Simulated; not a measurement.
The system is YbNi2.

```
Yb Ni
1.0
     0.00000    3.54950    3.54950
     3.54950    0.00000    3.54950
     3.54950    3.54950    0.00000
Yb Ni
2 4
Direct
  0.75000 0.75000 0.75000
  0.50000 0.50000 0.50000
  0.12500 0.62500 0.12500
  0.12500 0.12500 0.62500
  0.62500 0.12500 0.12500
  0.12500 0.12500 0.12500
```

Program: an electronic-structure code. Alike in all runs: task band structure; potentials or basis built-in PAW; cell as given; smearing fermi-dirac 0.05 eV.

**Question.** Order these runs on this cell by their pressure, lowest first.
A. level BLYP; spin collinear, ferromagnetic start; k mesh 7 × 7 × 7; cutoff (eV) 420
B. level PBEsol; spin collinear, ferromagnetic start; k mesh 7 × 7 × 7; cutoff (eV) 420
C. level LDA; spin non-collinear, ferromagnetic start, SOC; k mesh 5 × 5 × 5; cutoff (eV) 420
D. level r2SCAN; spin non-collinear, ferromagnetic start, SOC; k mesh 5 × 5 × 5; cutoff (eV) 500

**Answer.** C (-10.3 GPa), B (-4.7 GPa), D (-2.7 GPa), A (7.7 GPa).

Caveats: the PAW data sets come from PBE, with cores solved anew for the run's functional, which leaves a small shift of forces and pressure; the potentials were made for another functional, which shifts forces and pressure (some runs); the magnetic or orbital state may not be the lowest (some runs).

Not every run made on this cell is shown here.

Wall-clock times with 6 atoms in the input: BLYP band structure, 38 s; PBEsol band structure, 2.3 min; LDA band structure with spin-orbit coupling, 12 min; r2SCAN band structure with spin-orbit coupling, 21 min. They ran on 2 threads of Intel Xeon at 2.5 GHz (Skylake/Cascade Lake) or Intel Xeon at 2.8 GHz (Skylake/Cascade Lake). Each time covers all that its run computed. The hosts were shared, and the program was a development build.
